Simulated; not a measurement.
**Competing spin states in NaMnF4**

```yaml
crystal:
  lattice:
    - [5.73600, 0.00000, 0.00000]
    - [0.00000, 4.89200, 0.00000]
    - [-1.78291, 0.00000, 5.46450]
  atoms:
    - { symbol: Na, position: [0.50000, 0.50000, 0.00000] }
    - { symbol: Na, position: [0.50000, 0.00000, 0.50000] }
    - { symbol: Mn, position: [0.00000, 0.50000, 0.50000] }
    - { symbol: Mn, position: [0.00000, 0.00000, 0.00000] }
    - { symbol: F, position: [0.87570, 0.76330, 0.66550] }
    - { symbol: F, position: [0.12430, 0.26330, 0.83450] }
    - { symbol: F, position: [0.12430, 0.23670, 0.33450] }
    - { symbol: F, position: [0.87570, 0.73670, 0.16550] }
    - { symbol: F, position: [0.30140, 0.65290, 0.61010] }
    - { symbol: F, position: [0.69860, 0.15290, 0.88990] }
    - { symbol: F, position: [0.69860, 0.34710, 0.38990] }
    - { symbol: F, position: [0.30140, 0.84710, 0.11010] }
```

Method: r2SCAN with U_eff = 2.7 eV on Mn d (all-electron-ortho-atomic projectors), PAW datasets, plane waves to 500 eV, 4×5×4 Γ-centred mesh, fermi-dirac occupations of width 0.050 eV. The atoms are fixed and numbered as listed; spin is collinear, without spin-orbit coupling.

The cycle has several fixed points for this cell. Moments (μB):

```json
{"state": "A", "Mn3": "3.27", "Mn4": "3.27", "other atoms together": "0.18", "size of the net moment a cell": "8.00"}
{"state": "B", "Mn3": "3.25", "Mn4": "-3.25", "other atoms together": "0.00", "size of the net moment a cell": "0.00"}
{"state": "C", "Mn3": "0.00", "Mn4": "0.00", "other atoms together": "0.00", "size of the net moment a cell": "0.00"}
```

Site moments are taken in small spheres that don't touch (radius about 0.4 of the atom's shortest bond), so those of the magnetic atoms read low, and they needn't add up to the net moment. State C was run without spin polarisation.

Q: Which state has the lowest energy at zero smearing, and how far up are the others?

A: State A (parallel moments) is lowest; B (antiparallel, compensated) lies 1.5 meV above it, C (without moments) lies 585 meV above it, all counted an atom of the cell.

Q: Which states have a gap on the mesh, and what pressure does each exert on this cell?

A: A: gap 2.49 eV, 2.2 GPa; B: gap 3.03 eV, 2.1 GPa; C: gap 1.89 eV, -2.7 GPa (positive in compression). Moments take up room: without them the pressure is lower, so that state wants a smaller cell.

Q: What do states A and B say about the exchange?

A: Between A and B the moments keep their size (3.27 against 3.25 μB in the mean), so the difference mostly measures the exchange between the flipped sites: the parallel order gains 9 meV for each Mn atom. The nearest flipped pair stands 3.77 Å apart. Flipped pairs are linked through F; the widest Mn–F–Mn angle among the nearer links is 138°, at 3.77 Å between the metal atoms.

Q: How much does the cell gain by forming moments?

A: 585 meV an atom of the cell, or 3508 meV for each Mn atom, against state C, which has none. A run without spin would miss this and give wrong energies and forces. That state isn't the paramagnet, which keeps its moments, so this is no ordering energy, and a U raises it further by its penalty on part-filled orbitals.

The cell is that of a Crystallography Open Database entry, unchanged.

Caveats: only orders that fit this cell and collinear spins were tried, so the true order may need a larger cell or canted moments; atoms and cell are not relaxed, and each state would relax in its own way; the U is a value in common use, not computed for this crystal; one start a pattern, so a lower state of the same pattern may exist; the atoms stand off equilibrium, with forces up to 0.6 eV/Å.
